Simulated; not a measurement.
**HfTe2 under changes of volume**

One of the cells (32.358 Å³/atom); the others are scaled copies at fixed shape and fractional positions:

```
Hf Te
1.0
     3.99240    0.00000    0.00000
    -1.99620    3.45752    0.00000
     0.00000    0.00000    7.03236
Hf Te
1 2
Direct
  0.00000 0.00000 0.00000
  0.66667 0.33333 0.75270
  0.33333 0.66667 0.24730
```

The cell is a database's computed one.

```yaml
Program: an electronic-structure code
Functional: LDA
Potentials_or_basis: all-electron LAPW, scalar-relativistic
Cutoff: 226 eV (chosen from the basis error)
Basis_error_allowed: 0.002 eV/atom
k_mesh: 8 × 8 × 4
Occupations: fermi-dirac, width 0.05 eV
Spin: no spin polarisation
```

```tsv
volume (Å³/atom)	energy over the lowest point (meV/atom)	pressure (GPa)	largest force (eV/Å)
30.416	0.00	0.0	0.446
31.063	2.72	-1.4	0.210
31.711	10.66	-2.6	0.009
32.358	23.27	-3.7	0.212
33.005	40.12	-4.7	0.402
33.652	60.78	-5.5	0.578
34.299	?	?	?
```

What does the run at 34.299 Å³/atom give?

Energy over the lowest point 84.80 meV/atom; pressure -6.3 GPa; largest force 0.742 eV/Å.

Worked out: A Birch-Murnaghan fit of order 3 (a polynomial in V^(-2/3)) to the other rows has its minimum at 30.42 Å³/atom with B0 = V·E''(V) = 67 GPa and B' = 3.9 at fixed shape and positions, which overstates the stiffness. It gives 84.89 meV/atom at 34.299 Å³/atom, against the run's 84.80, and -dE/dV = -6.4 GPa, against -6.3.

Energies are extrapolated to zero smearing.

Run times: 7 timed runs behind this (LDA single point; inputs of 3 atoms) took 17 to 19 s of wall time each (median 18 s), on 2 threads of Arm Neoverse V1. Launch command: `dft run input.yaml --threads 2 --pin off --max-ram 6144MiB --backend cpu --events-out ev --progress --plain --runs-dir out`. The hosts were shared, and the program was a development build.
